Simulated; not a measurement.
# TaMo: the cost of one run

Method: DFT PBEsol, scalar-relativistic, plane waves, PAW.

### Step 1. Starting point

Symmetry: Cmmm, No. 65, orthorhombic system. The conventional cell has a = 3.219 Å, b = 4.659 Å, c = 4.460 Å, α = 90.00°, β = 90.00°, γ = 90.00°. Ta (site symmetry mmm) has 4 Mo at 2.75 Å and 4 Ta at 2.83 Å as nearest neighbours. Mo (site symmetry mmm) is surrounded by 4 Ta at 2.75 Å and 4 Mo at 2.83 Å.

As a file:

```xyz
2
Lattice="1.6097 -2.3294 0.0000 1.6097 2.3294 0.0000 0.0000 0.0000 4.4600" Properties=species:S:1:pos:R:3 pbc="T T T"
Ta    1.6097    0.0000    2.2300
Mo    0.0000    0.0000    0.0000
```

Source of the structure: the Materials Project (structure only).

### Step 2. Probe: one point at the start

File input.yaml:

```yaml
crystal:
  lattice:
    - [1.60970798, -2.3293974034, 0.0]
    - [1.60970798, 2.3293974034, 0.0]
    - [0.0, 0.0, 4.4599889633]
  atoms:
    - { symbol: Ta, position: [0.5, 0.5, 0.5] }
    - { symbol: Mo, position: [0.0, 0.0, 0.0] }
basis:
  ecutwfc: 420
kpoints:
  mp_grid: { grid: [6, 6, 4] }
hamiltonian:
  xc: pbesol
scf:
  occupations: { method: gaussian, width: 0.1 }
output:
  forces: true
  stress: true
  eigenvalues: true
```

What time and memory should one allow on 1 thread of an Arm CPU, shared host?

About 1.7 s, with a peak of 0.3 GiB.
